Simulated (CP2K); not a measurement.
Runs of CP2K 2026.2 on Cu2S. It takes space group Fm-3m (No. 225, cubic). Conventional cell: a = 5.553 Å, b = 5.553 Å, c = 5.553 Å, α = 90.00°, β = 90.00°, γ = 90.00°. Around Cu (site symmetry -43m) lie 4 S at 2.40 Å. S (site symmetry m-3m) has 8 Cu at 2.40 Å as nearest neighbours. The cell comes from a database or a generator and needn't be the stable form of this composition.

```tsv
level	U	PLUS_U_METHOD	gap on the mesh (eV)
PBE+U	Cu d U = 6.0 eV	MULLIKEN	(a)
PBE+U	Cu d U = 8.0 eV	MULLIKEN	1.58
PBE+U	Cu d U = 2.0 eV	MULLIKEN	none
PBE+U	Cu d U = 4.0 eV	MULLIKEN	0.39
PBE	-	-	none
```

Alike in all rows: task single point; potentials or basis GTH_POTENTIALS Cu GTH-PBE-q11, S GTH-PBE-q6; DZVP-MOLOPT-SR-GTH basis; no spin polarisation; cell as given; k mesh 6 × 6 × 6; smearing fermi-dirac 0.05 eV.

Fill in the values left out.

(a) 1.04.

Caveats: the basis of atomic orbitals isn't converged, which shifts pressures, moduli and gaps; the U term came out negative, which shows unphysical Mulliken occupations (some runs); this program's U acts on Mulliken populations of all basis functions of the shell, so it isn't the U of plane-wave codes (some runs); energies scatter by some meV and the pressure isn't listed (some runs); the run breaks the cell's symmetry a little (some runs); the run has no spin polarisation (some runs).

A gap of «none» marks a metal or a gap under the smearing width.

Wall-clock times with 3 atoms in the input: PBE single point, 55 s; PBE+U single point (4 runs), 55 to 64 s each. They ran on one thread of Arm Neoverse V2. Launch command: `OMP_NUM_THREADS=1 cp2k.psmp -i cu2s_scf.inp -o cu2s_scf.out`. This isn't a like-for-like benchmark. The hosts were shared, so the times are rough.
